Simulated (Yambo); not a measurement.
# SnSeS (P3m1) in Yambo: a series of runs, part 2 of 2

Yambo 5.3.0.

## Step 5: Optical spectrum, LDA (volume scaled by 1.04)

optics6.in reads:

```
optics
chi
Chimod= "IP"
% BndsRnXd
 1 | 33 |
%
% LongDrXd
 1 | 0 | 0 |
%
% QpntsRXd
 1 | 1 |
%
% EnRngeXd
 0 | 15 | eV
%
% DmRngeXd
 0.2 | 0.2 | eV
%
ETStpsXd= 150
Gauge= "velocity"
```

scf.in reads:

```
&CONTROL
  calculation = 'scf'
  prefix = 'pwscf'
  outdir = './tmp'
  pseudo_dir = './pseudo'
/
&SYSTEM
  ibrav = 0
  A = 3.80968474
  nat = 3
  ntyp = 3
  ecutwfc = 69
  nbnd = 26
  occupations = 'smearing'
  smearing = 'fd'
  degauss = 0.00367493
  force_symmorphic = .true.
/
&ELECTRONS
  conv_thr = 6d-10
  electron_maxstep = 120
  mixing_beta = 0.5
/
ATOMIC_SPECIES
Sn   118.7100 Sn.upf
Se    78.9710 Se.upf
S     32.0600 S.upf
CELL_PARAMETERS alat
   0.9999999989    0.0000000000    0.0000000000
  -0.4999999995    0.8660254029    0.0000000000
   0.0000000000    0.0000000000    1.6924685965
ATOMIC_POSITIONS alat
Sn    -0.0000000001    0.5773502686    0.0129407164
Se     0.0000000000    0.0000000000    1.2824010572
S      0.4999999995    0.2886751343    0.3971285153
K_POINTS automatic
12 12 4 0 0 0
```

nscf.in reads:

```
&CONTROL
  calculation = 'nscf'
  prefix = 'pwscf'
  outdir = './tmp'
  pseudo_dir = './pseudo'
/
&SYSTEM
  ibrav = 0
  A = 3.80968474
  nat = 3
  ntyp = 3
  ecutwfc = 69
  nbnd = 38
  occupations = 'fixed'
  force_symmorphic = .true.
/
&ELECTRONS
  conv_thr = 1d-08
  diago_full_acc = .true.
  diago_thr_init = 1d-06
/
ATOMIC_SPECIES
Sn   118.7100 Sn.upf
Se    78.9710 Se.upf
S     32.0600 S.upf
CELL_PARAMETERS alat
   0.9999999989    0.0000000000    0.0000000000
  -0.4999999995    0.8660254029    0.0000000000
   0.0000000000    0.0000000000    1.6924685965
ATOMIC_POSITIONS alat
Sn    -0.0000000001    0.5773502686    0.0129407164
Se     0.0000000000    0.0000000000    1.2824010572
S      0.4999999995    0.2886751343    0.3971285153
K_POINTS automatic
6 6 4 0 0 0
```

Potentials or basis: PseudoDojo 0.4.1 SR LDA standard.

Started as:

```sh
$ OMP_NUM_THREADS=1 pw.x -in scf.in > scf.out
$ OMP_NUM_THREADS=1 pw.x -in nscf.in > nscf.out
$ cd tmp/pwscf.save; p2y; mv SAVE ../..; cd ../..
$ OMP_NUM_THREADS=1 yambo
$ OMP_NUM_THREADS=1 yambo -F optics6.in -J optics6 -C optics6_out
```

Yambo's report:

```text
[... sections 02.01 to 02.04 as in the set-up run ...]

  [02.05] Energies & Occupations
  ==============================

  [X] === General ===
  [X] Electronic Temperature                        :  0.000000  0.000000 [eV K]
  [X] Bosonic    Temperature                        :  0.000000  0.000000 [eV K]
  [X] Finite Temperature mode                       : no
  [X] El. density                                   :  0.44421E+24 [cm-3]
  [X] Fermi Level                                   :  6.066646 [eV]

  [X] === Gaps and Widths ===
  [X] Conduction Band Min                           :  0.583123 [eV]
  [X] Valence Band Max                              :  0.000000 [eV]
  [X] Filled Bands                                  :  18
  [X] Empty Bands                                   :   19   38
  [X] Direct Gap                                    :  0.766053 [eV]
  [X] Direct Gap localized at k                     :  1
  [X] Indirect Gap                                  :  0.583123 [eV]
  [X] Indirect Gap between kpts                     :   3  12
  [X] Last valence band width                       :  1.250670 [eV]
  [X] 1st conduction band width                     :  1.534883 [eV]

[... 33 lines left out ...]

 [04] Dipoles
 ============

  [04.01] Setup: observables and procedures
  =========================================

  [WARNING] [x,Vnl] slows the Dipoles computation. To neglect it rename the ns.kb_pp file
  [WF-Oscillators/G space/Transverse up loader] Normalization (few states)  min/max  :  0.47705E-17   1.0000

  [WR./optics6//ndb.dipoles]------------------------------------------------------
   Brillouin Zone Q/K grids (IBZ/BZ)                :   24  144   24  144
   RL vectors                                       :   6461 [WF]
   Fragmentation                                    : yes
   Electronic Temperature                           :  0.000000 [K]
   Bosonic    Temperature                           :  0.000000 [K]
   DIP band range                                   :    1   33
   DIP band range limits                            :  18  19
   DIP e/h energy range                             : -1.000000 -1.000000 [eV]
   RL vectors in the sum                            :   6461
   [r,Vnl] included                                 : yes
   Bands ordered                                    : yes
   Direct v evaluation                              : no
   Approach used                                    : G-space v
   Dipoles computed                                 : R V P [G-space]
   Wavefunctions                                    : Slater exchange(X)+Perdew & Wang(C)

  [WARNING] [r,Vnl^pseudo] included in position and velocity dipoles.

  [WARNING] In case H contains other non local terms, these are neglected

 [05] Optics
 ===========

 [X-CG] R(p) Tot o/o(of R):    6249   38880     100
```

o-optics6.eps_q1_ip:

```text
# Absorption @ Q(1):   1.00000000      0.00000000      0.00000000    [q->0 direction]
#
# [ X ] Hartree size                              :  1
# [GEN] GF Energies                               : Slater exchange(X)+Perdew & Wang(C)
# [GEN] Green`s Function                          : T-ordered
#
# [GEN] Gauge                                     : Velocity
# [GEN] [r,Vnl] included                          : yes
#
#    E[1] [eV]          Im(eps)            Re(eps)
#
        0.272114E-8        1.189713           14.70643
        0.100671           1.210369           14.74013
        0.201342           1.276734           14.84307
        0.302013           1.404122           15.02023
        0.402685           1.626511           15.27653
        0.503356           2.013619           15.60121
[... 142 lines left out ...]
        14.89933           0.534606          -0.413551
        15.00000           0.525209          -0.405326
#
```

Wall time 78 s (1 thread of AMD EPYC 9R45 (Zen 5), shared host); peak memory 0.25 GiB.

Results:

```yaml
Band_gap_on_the_k_mesh_mean-field_level: 0.58 eV, indirect (least direct gap 0.77 eV)
Electronic_dielectric_constant_along_the_field: 14.71
```

Dielectric function (along the field direction of the input):
```tsv
energy (eV)	real part	imaginary part
0.30	15.02	1.40
1.01	14.41	4.33
1.81	12.08	6.26
2.62	15.41	8.25
3.32	9.36	17.93
4.13	-1.00	14.18
4.93	-1.33	8.75
5.64	-2.23	7.80
6.44	-3.30	6.21
7.25	-2.12	3.57
7.95	-1.10	3.73
8.76	-2.18	3.09
9.56	-1.89	2.76
10.27	-1.60	1.63
11.07	-1.25	1.45
11.88	-0.95	1.12
12.58	-0.83	0.99
13.39	-0.60	0.87
14.19	-0.56	0.59
15.00	-0.41	0.53
```

Caveat: spectra need much finer meshes, so this one isn't converged; independent-particle spectra lack excitons; spin-orbit coupling is left out, which moves the levels of the heavy elements. A k mesh can miss the band edges.

## Step 6: Optical spectrum, LDA (volume scaled by 1.04)

optics7.in reads:

```
optics
chi
DipApproach= "Covariant"
Chimod= "IP"
% BndsRnXd
 1 | 33 |
%
% LongDrXd
 0 | 1 | 0 |
%
% QpntsRXd
 1 | 1 |
%
% EnRngeXd
 0 | 15 | eV
%
% DmRngeXd
 0.1 | 0.1 | eV
%
ETStpsXd= 200
```

scf.in is that of step 5.

nscf.in is that of step 5.

Potentials or basis: PseudoDojo 0.4.1 SR LDA standard.

Started as:

```sh
$ OMP_NUM_THREADS=1 pw.x -in scf.in > scf.out
$ OMP_NUM_THREADS=1 pw.x -in nscf.in > nscf.out
$ cd tmp/pwscf.save; p2y; mv SAVE ../..; cd ../..
$ OMP_NUM_THREADS=1 yambo
$ OMP_NUM_THREADS=1 yambo -F optics7.in -J optics7 -C optics7_out
```

Yambo's report:

```text
[... sections 02.01 to 02.04 as in the set-up run ...]

  [02.05] Energies & Occupations
  ==============================

  [X] === General ===
  [X] Electronic Temperature                        :  0.000000  0.000000 [eV K]
  [X] Bosonic    Temperature                        :  0.000000  0.000000 [eV K]
  [X] Finite Temperature mode                       : no
  [X] El. density                                   :  0.44421E+24 [cm-3]
  [X] Fermi Level                                   :  6.066646 [eV]

  [X] === Gaps and Widths ===
  [X] Conduction Band Min                           :  0.583123 [eV]
  [X] Valence Band Max                              :  0.000000 [eV]
  [X] Filled Bands                                  :  18
  [X] Empty Bands                                   :   19   38
  [X] Direct Gap                                    :  0.766053 [eV]
  [X] Direct Gap localized at k                     :  1
  [X] Indirect Gap                                  :  0.583123 [eV]
  [X] Indirect Gap between kpts                     :   3  12
  [X] Last valence band width                       :  1.250670 [eV]
  [X] 1st conduction band width                     :  1.534883 [eV]

 [03] Transferred momenta grid and indexing
 ==========================================

 IBZ Q-points                                      :  24
 BZ  Q-points                                      :  144

 K/Q-points units:
 rlu = crystal or reduced units; cc = cartesian coordinates; iku = interal k-units

 Q [ 1]         [rlu]:  0.000000  0.000000  0.000000
[... 23 lines left out ...]

 [04] Dipoles
 ============

  [04.01] Setup: observables and procedures
  =========================================

   Smallest q vectors (crystal coordinates) :
        0.166667      0.166667      0.250000
   Smallest g0 vector in each direction: positive:   9   7   3
                                         negative:   4   6   2
   Lenght of G vectors in each direction:     1.00776978    1.00776978    0.51566938
   Smallest g0 vector in each direction: positive:   9   7   3
                                         negative:   4   6   2
  Using forth order approximation for covariant dipoles
  [WR./optics7//ndb.dipoles]------------------------------------------------------
   Brillouin Zone Q/K grids (IBZ/BZ)                :   24  144   24  144
   RL vectors                                       :   6461 [WF]
   Fragmentation                                    : yes
   Electronic Temperature                           :  0.000000 [K]
   Bosonic    Temperature                           :  0.000000 [K]
   DIP band range                                   :    1   33
   DIP band range limits                            :  18  19
   DIP e/h energy range                             : -1.000000 -1.000000 [eV]
   RL vectors in the sum                            :   6461
   [r,Vnl] included                                 : yes
   Bands ordered                                    : yes
   Direct v evaluation                              : no
   Approach used                                    : Covariant
   Dipoles computed                                 : S R V [covarian] P [G-space]
   Wavefunctions                                    : Slater exchange(X)+Perdew & Wang(C)
  [WR./optics7//ndb.Overlap]------------------------------------------------------
   Brillouin Zone Q/K grids (IBZ/BZ)                :   24  144   24  144
   RL vectors                                       :   6461 [WF]
   Fragmentation                                    : yes
   Electronic Temperature                           :  0.000000 [K]
   Bosonic    Temperature                           :  0.000000 [K]
   DIP band range                                   :    1   33
   DIP band range limits                            :  18  19
   Bands ordered                                    : yes
   RL vectors in the sum                            :   6461
   Wavefunctions                                    : Slater exchange(X)+Perdew & Wang(C)

  [WARNING] [r,Vnl^pseudo] included in position and velocity dipoles.

  [WARNING] In case H contains other non local terms, these are neglected

 [05] Optics
 ===========

 [X-CG] R(p) Tot o/o(of R):    6249   38880     100
```

o-optics7.eps_q1_ip:

```text
# Absorption @ Q(1):   0.00000000      1.00000000      0.00000000    [q->0 direction]
#
# [ X ] Hartree size                              :  1
# [GEN] GF Energies                               : Slater exchange(X)+Perdew & Wang(C)
# [GEN] Green`s Function                          : T-ordered
#
# [GEN] Gauge                                     : Length
# [GEN] [r,Vnl] included                          : yes
#
#    E[1] [eV]          Im(eps)            Re(eps)
#
        0.000000           0.295345           10.83516
        0.075377           0.296667           10.84211
        0.150754           0.300768           10.86318
        0.226131           0.308100           10.89909
        0.301508           0.319600           10.95117
        0.376884           0.337116           11.02163
[... 192 lines left out ...]
        14.92462           0.498422          -0.409465
        15.00000           0.481296          -0.403204
#
```

It took 83 s on 1 thread of AMD EPYC 9R45 (Zen 5), shared host; peak memory 0.27 GiB.

The run converged, but some of its settings lie outside the range that counts as converged, so its numbers aren't taken as properties of the crystal.

Results:

| Item | Value |
| --- | --- |
| Band gap on the k mesh, mean-field level | 0.58 eV, indirect (least direct gap 0.77 eV) |
| Electronic dielectric constant along the field | 10.84 |

Caveat: dipoles by finite differences in k are far off on so coarse a mesh; spectra need much finer meshes, so this one isn't converged; independent-particle spectra lack excitons; spin-orbit coupling is left out, which moves the levels of the heavy elements.

## Step 7: Summary

| direction of the field or of q to 0 | broadening | kernel | top of the energy range | energy points | other keys | gap on the mesh (eV) |
| --- | --- | --- | --- | --- | --- | --- |
| z | 0.1 eV | none (independent particles) | 20 eV | 300 | - | 0.58 |
| x | 0.1 eV | Hartree (RPA with local fields) | 20 eV | 200 | - | 0.58 |
| y | 0.2 eV | long-range correction | 15 eV | 150 | several, not listed | 0.58 |
| x | 0.2 eV | none (independent particles) | 15 eV | 150 | several, not listed | 0.58 |

Alike in all rows: task optical spectrum; level LDA; potentials or basis PseudoDojo 0.4.1 SR LDA standard; no spin polarisation; cell volume scaled by 1.04; k mesh 6 × 6 × 4; cutoff (eV) 939; smearing fixed.

Caveats: spectra need much finer meshes, so this one isn't converged; spin-orbit coupling is left out, which moves the levels of the heavy elements; independent-particle spectra lack excitons (some runs); these spectra lack excitons (some runs); the long-range kernel's strength is typed, not fitted to the crystal's screening (some runs).

Absolute energies hang on the potentials; compare differences alone.
